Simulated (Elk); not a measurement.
# BP: equation of state with PBE

**Experimental background.**

“Equation of state of single-crystal cubic boron phosphide”, 2014, arxiv:1407.1677 reports, for a bulk crystal of BP at 300 K: bulk modulus 179 ± 1 GPa.

BP:

```
P B
1.0
     0.00000    2.26900    2.26900
     2.26900    0.00000    2.26900
     2.26900    2.26900    0.00000
P B
1 1
Cartesian
  3.4035 3.4035 3.4035
  0.0000 0.0000 0.0000
```

- Program: Elk 11.2.3 (patched build)
- Task: equation of state
- Functional: PBE
- Potentials or basis: APW+lo converged
- rgkmax: 10
- k mesh: 10 × 10 × 10
- Occupations: fermi-dirac, width 0.05 eV
- Spin: no spin polarisation
- Local orbitals added to the species files: ["P d"]
- Muffin-tin radii: B 1.56, P 1.9 bohr
- gmaxvr: 20
- lmaxapw: 10
- lmaxo: 8
- nrmtscf: 1.5
- nxlo: 2
- lorbcnd: yes
- nempty: 8
- epspot: 1e-06
- epsengy: 1e-05
- maxscl: 120
- tforce: yes

* Equilibrium volume: 11.76 Å³/atom
* Bulk modulus: 162 GPa
* Pressure derivative of the bulk modulus: 3.8

Energy against volume, from the lowest point:
```tsv
volume (Å³/atom)	energy (meV/atom)
10.981	29.04
11.214	13.66
11.448	4.16
11.682	0.00
11.915	0.70
12.149	5.80
12.383	14.92
```

All runs of the series together: 12 min on 4 threads of Arm Neoverse V2, with other jobs on the host.

A measured bulk modulus of BP is 179 GPa (300 K; “Equation of state of single-crystal cubic boron phosphide”, 2014, arxiv:1407.1677); the calculated 162 GPa misses it by -9.5 %. 3 values of this kind are on record (173 to 179 GPa); this one was drawn at random among those near their median, those with a stated uncertainty first. The fit is for a static lattice scaled at fixed shape and fixed fractional positions.

PBE usually gives volumes a little too large and moduli too small.
